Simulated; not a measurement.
## BaLa2In2O7 — ¹⁷O NMR of the central transition

Cell: a structure deposited in the COD, its atoms then relaxed with PBE in this cell.

Space group P4_2/mnm (No. 136); a = 5.9141, c = 20.8310 Å.

| site | Wyckoff | site symmetry | x | y | z |
| --- | --- | --- | --- | --- | --- |
| Ba | 4f | m.2m | 0.2591 | 0.2591 | 0.0000 |
| La | 8j | ..m | 0.2750 | 0.2750 | 0.1852 |
| In | 8j | ..m | 0.2588 | 0.2588 | 0.3991 |
| O21 | 4e | 2.mm | 0.0000 | 0.0000 | 0.1350 |
| O25 | 8j | ..m | 0.1846 | 0.1846 | 0.2894 |
| O33 | 4e | 2.mm | 0.0000 | 0.0000 | 0.4103 |
| O37 | 8h | 2.. | 0.0000 | 0.5000 | 0.1139 |
| O45 | 4g | m.2m | 0.8024 | 0.1976 | 0.0000 |

One atom of each set is listed.

The numbers come from a DFT calculation (PBE, plane waves and PAW, scalar-relativistic, 420 eV cutoff, Γ-centred 4×4×1 k-points, Fermi–Dirac smearing 0.02 eV).

¹⁷O has I = 5/2 and Q = -25.58 mb (Pyykkö 2018); at 11.7 T its Larmor frequency is ν₀ = 67.6 MHz. Only the quadrupole interaction is simulated: positions count from each site's isotropic chemical shift, and J coupling is left out, as are shift anisotropy and dipolar coupling, which fast spinning averages.

Question: Give C_Q, η, the quadrupolar product P_Q = |C_Q|(1 + η²/3)^½, the second-order isotropic shift and the breadth of the pattern (fast magic-angle spinning) for each O site.

Answer: 

| site | first shell | C_Q (MHz) | η | P_Q (MHz) | δ_QIS (ppm) | breadth (kHz) |
| --- | --- | --- | --- | --- | --- | --- |
| O21 | 2 In at 2.14 Å, 2 La at 2.53 Å | -3.21 | 0.32 | 3.26 | -14.0 | 2.17 |
| O25 | 3 La at 2.30–2.49 Å, 1 In at 2.37 Å | 0.856 | 0.68 | 0.920 | -1.11 | 0.173 |
| O33 | 2 In at 2.18 Å, angle 168°; also 2 La at 2.74 Å, 2 Ba at 2.75 Å | -3.77 | 0.07 | 3.77 | -18.7 | 2.76 |
| O37 | 2 In at 2.11 Å, angle 165°; also 2 La at 2.57 Å, 2 Ba at 3.16 Å | -3.58 | 0.01 | 3.58 | -16.8 | 2.44 |
| O45 | 2 In at 2.13 Å, angle 160°; also 4 Ba at 2.72–3.23 Å | -4.96 | 0.06 | 4.96 | -32.4 | 4.77 |

δ_QIS = −(ν_Q²/30ν₀²)[I(I+1) − 3/4](1 + η²/3) × 10⁶ ppm with ν_Q = 3|C_Q|/[2I(2I−1)]; it falls as 1/B₀² in ppm, and the breadth as 1/B₀ in kHz.

At O33, O37 and O45 V_zz points along the line of its two bonds (within 1°) in each case.

At this cell the principal stresses reach 5 GPa in size with PBE, which can matter for small gradients. Without spin–orbit coupling (the program notes it for In and La) the gradients can shift by some per cent, and by up to a factor of two, as the program warns.

The run behind this (48 atoms in its input) took 13 min of wall time on one thread of Intel Xeon Platinum 8175M (Skylake/Cascade Lake). The command was `dft run input.yaml --threads 1 --pin off --max-ram 3072MiB --backend cpu --events-out ev --progress --plain --runs-dir out`. The host was shared, and the program was a development build.
